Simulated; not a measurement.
Two runs on MgTl

The cell is the one relaxed in the Materials Project (mp-11498), not relaxed further here; entries there can be hypothetical.

First run: DFT, LDA, PAW with the program's default frozen-core files, scalar-relativistic.

Command: `dft run input.yaml --threads 1 --pin off --max-ram 2048MiB --backend cpu --events-out ev --progress --plain --runs-dir out` The run took 3.6 s on 1 thread of Intel(R) Xeon(R) 6975P-C (Granite Rapids) (shared host).

```yaml
crystal:
  lattice:
    - [3.63780262, 0.0, 0.0]
    - [0.0, 3.63780262, 0.0]
    - [0.0, 0.0, 3.63780262]
  atoms:
    - { symbol: Mg, position: [0.0, 0.0, 0.0] }
    - { symbol: Tl, position: [0.5, 0.5, 0.5] }
kpoints:
  mp_grid: { grid: [11, 11, 11] }
  band_path:
    path:
      - [0.0, 0.0, 0.0]
      - [0.0, 0.5, 0.0]
      - [0.5, 0.5, 0.0]
      - [0.0, 0.0, 0.0]
      - [0.5, 0.5, 0.5]
      - [0.0, 0.5, 0.0]
      - [0.5, 0.5, 0.5]
      - [0.5, 0.5, 0.0]
    npoints: 5
scf:
  occupations: { method: fermi_dirac, width: 0.08 }
hamiltonian:
  xc: lda
  pseudopotentials: { kind: paw }
output:
  forces: true
  stress: true
  eigenvalues: true
  efg: { contact_densities: true }
  write_density: true
  write_potential: true
  elf: true
  volumetric_format: npy
```

Result: converged; pressure -2.18 GPa; 6 SCF iterations.

Spin–orbit coupling is left out, though it moves levels of the heavy atoms by tenths of an eV or more.

The input is then changed:

```diff
@@ -5,8 +5,8 @@
     - [0.0, 0.0, 3.63780262]
   atoms:
-    - { symbol: Mg, position: [0.0, 0.0, 0.0] }
-    - { symbol: Tl, position: [0.5, 0.5, 0.5] }
+    - { symbol: Mg, position: [0.0, 0.0, 0.0], spin: -4.0 }
+    - { symbol: Tl, position: [0.5, 0.5, 0.5], spin: 4.0 }
 kpoints:
-  mp_grid: { grid: [11, 11, 11] }
+  mp_grid: { grid: [6, 6, 6], shift: [0.5, 0.5, 0.5] }
   band_path:
     path:
@@ -30,7 +30,5 @@
   eigenvalues: true
   efg: { contact_densities: true }
-  write_density: true
-  write_potential: true
-  elf: true
-  volumetric_format: npy
+magnetization:
+  spin_polarized: true
```

**Question.** What does the second run give?

**Answer.** It converged; pressure -2.71 GPa; moment 0.00 μB; 15 SCF iterations.

The results part of its log:

```
SCF 1 converged in 15 iterations: F = -13048.377905 eV  dr2 = 4.26e-12
  greatest PAW one-centre occupation: 1.000 electrons in one spin orbital (limit 2), on the Mg atom at site 0 (counted from 0), in its partial waves of l = 0
WARN: the starting moments were not kept: the SCF closed with an absolute magnetisation of 7.0e-6 μB, where they sum to 8 μB in size (2 sites). That is at most 0.1 of that sum. Measured as dr2_m measures the in/out step, that magnetisation stands 2.5e-12 eV from none, at or under the dr2_threshold of 1.0e-7 eV: it is no larger than a step whose dr2_m would equal this threshold. The system may hold no moment; this SCF shows only that its start led to no more than that. To try another start: raise the starting moments (crystal.atoms[].spin, magnetization.per_species, magnetization.initial_magnetization, or on a non-collinear deck that types none of these the spinor_matrix: blocks that start its atoms; where the total moment is fixed, keep their sum and leave initial_magnetization as it is; typed ones take the place of any that the run laid by itself, positive ones on a crystal's lanthanoids without a Hubbard term where scf.initial_density.shell_occupations: [] is typed) or, if the notice of its spin-set hold's release reads "site moments contracting" or "site moments show no strong build", lengthen the hold (scf.mixing.spin_hold: { on: { confirm: 4 } }). Each may lead to a state that holds a moment. A second SCF, from the converged charge density, with the starting moments and any scf.initial_density.shell_occupations laid on it anew, would have followed, and was not run: the deck does not ask for one (magnetization.retry_lost_moments is false, the default). To let it run, set magnetization.retry_lost_moments: true and run the deck again, where that key's refused combinations let it; where memory then withholds it, that run's warning says so.
NSCF: frozen V_eff on 36 k-points
SCF converged after 15 iterations
Magnetization: 0.0000 μB (11.5000 up, 11.5000 down)
Absolute magnetization: 0.0000 μB (∫|ρ↑−ρ↓|, with the PAW one-centre terms)
Spin contamination: 0.0000 ħ² per cell (⟨S²⟩ above its minimum at these occupations)
Per-site moments (μB) at R_I (Å): [(1.5979748487633224e-6, 1.2995521616853554), (1.8006789531883195e-6, 1.2995521616853554)]
Free energy (F): -13048.377905 eV
Harris-Foulkes:  -13048.377905 eV  (|F-HF|=1.82e-12)
Internal energy: -13048.348495 eV  (E = F + TS)
E sigma→0 (E₀):  -13048.363200 eV
Entropy (-TS):   -0.029410 eV (-14.705 meV/atom)
Fermi energy:    9.019670 eV
--- Per-component energies (eV) ---
  E_band       = -340.963800
  E_kinetic    = 409.796865
  E_local      = -2426.675446  (includes V_loc(G=0)·N_el)
  E_nonlocal   = 417.361709
  E_hartree    = 872.309780
  E_xc         = -257.491904
  E_vxc        = -180.328585  (∫ρ·V_xc dr)
  E_paw        = -10140.428861  (= ΣΔE_a)
  E_vpaw       = -305.737900  (= ΣTr[D̂ρ^β])
  E_aug_tail   = 0.000035  (compensation charges beyond the density's cutoff)
  E_ewald      = -1923.229591
  E_core_change = 0.008919  (= ΣΔE_core)
  E_smearing   = -0.029410  (= −TS)
  E_closure    = 0.000000  (closes the sum)
  Σ components = -13048.377905   (vs F -13048.377905, Δ=0.00e0)
--- Forces (eV/Å), atoms counted from 1 ---
  atom   1  Mg    -0.00000000     0.00000000     0.00000000
  atom   2  Tl     0.00000000    -0.00000000     0.00000000
  max |Σ_I F_I| component: 4.79e-29 eV/Å
--- Stress (GPa, compression-positive) ---
       -2.711700      -0.000000       0.000000
       -0.000000      -2.711700       0.000000
        0.000000       0.000000      -2.711700
  P = ⅓ Tr σ = -2.7117 GPa (-27.117 kbar)
--- PAW observables at the nuclei: V_zz in 10²¹ V/m², potentials from the cell's mean, atoms counted from 1 ---
  atom   1  Mg V_zz =    -0.000000   η = 0.0000   by run symmetry: forbidden
            electrostatic potential = -1103.842173 V   contact ρ = 7717.405330 e/Å³   contact ρ_s (e/Å³): all electrons +0.000005, valence +0.000005
  atom   2  Tl V_zz =    -0.000000   η = 0.0000   by run symmetry: forbidden
            electrostatic potential = -17132.058280 V   contact ρ = 15225190.894981 e/Å³   contact ρ_s (e/Å³): all electrons +0.000204, valence +0.000199
--- Band table (eV; the first three rows and the last of 20) ---
  k-point 0 ↑: bands = ["-66.9934", "-34.4183", "-34.4183", "-34.4183", "-2.7329", "-2.7329", "-2.4354", "-2.4332", "-2.4332", "-0.3823", "9.9724", "10.6683", "10.6683", "14.1713", "15.3745", "15.3745", "19.9809", "20.3104", "20.3104", "22.9629"]
  k-point 1 ↑: bands = ["-66.9933", "-34.4198", "-34.4182", "-34.4182", "-2.7188", "-2.6086", "-2.4960", "-2.4912", "-2.4274", "0.2617", "7.2410", "10.9258", "11.3504", "15.1272", "15.4710", "17.1958", "17.8590", "19.0111", "20.0724", "21.2967"]
  k-point 2 ↑: bands = ["-66.9933", "-34.4213", "-34.4181", "-34.4181", "-2.7043", "-2.5548", "-2.5483", "-2.4967", "-2.4208", "1.3909", "4.7914", "11.9853", "12.5443", "14.5438", "14.9575", "16.1956", "17.2466", "18.3806", "19.5472", "21.7847"]
  k-point 9 ↓: bands = ["-66.9931", "-34.4208", "-34.4208", "-34.4208", "-2.7039", "-2.6958", "-2.6958", "-2.2544", "-2.2544", "4.4801", "8.3228", "8.6028", "8.6028", "10.8619", "11.6600", "11.6600", "13.2486", "26.2752", "26.2752", "27.2663"]
```
